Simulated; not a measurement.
FeSi2 (Linzhiite):

```
CELL_PARAMETERS angstrom
2.68400 0.00000 0.00000
0.00000 2.68400 0.00000
0.00000 0.00000 5.12800
ATOMIC_POSITIONS crystal
Fe 0.00000 0.00000 0.00000
Si 0.50000 0.50000 0.73000
Si 0.50000 0.50000 0.27000
```

Base run:

```yaml
Program: an electronic-structure code
Functional: PBE
Potentials_or_basis: built-in PAW
Cutoff: "420 eV (not typed: the program's choice for these potentials)"
k_mesh: 8 × 8 × 5
Occupations: fermi-dirac, width 0.05 eV
Spin: collinear spin, ferromagnetic start
Starting_moments: "[0.8, 0.0, 0.0] μB"
Fixed_moment: 0.8 μB
```

Its results: pressure 6.2 GPa; site moments Fe +0.73; Si +0.00 μB; largest force 0.337 eV/Å.

**Question.** The run is repeated on the same cell with these changes: fixed moment from 0.8 μB to 1.5 μB; moments at the start from [0.8, 0.0, 0.0] to [1.5, 0.0, 0.0]. What comes out?

**Answer.** Pressure 10.6 GPa; site moments Fe +1.33; Si +0.02 μB; largest force 0.590 eV/Å.

Caveats: the total moment is fixed, so each spin has its own Fermi level; the thresholds are loose for stress.

Cost: of two timed runs behind this (PBE single point; inputs of 3 atoms), the shorter took 2.4 s of wall time and the longer 3.2 s, on 2 threads of Arm Neoverse V2. The hosts were shared, and the program was a development build.
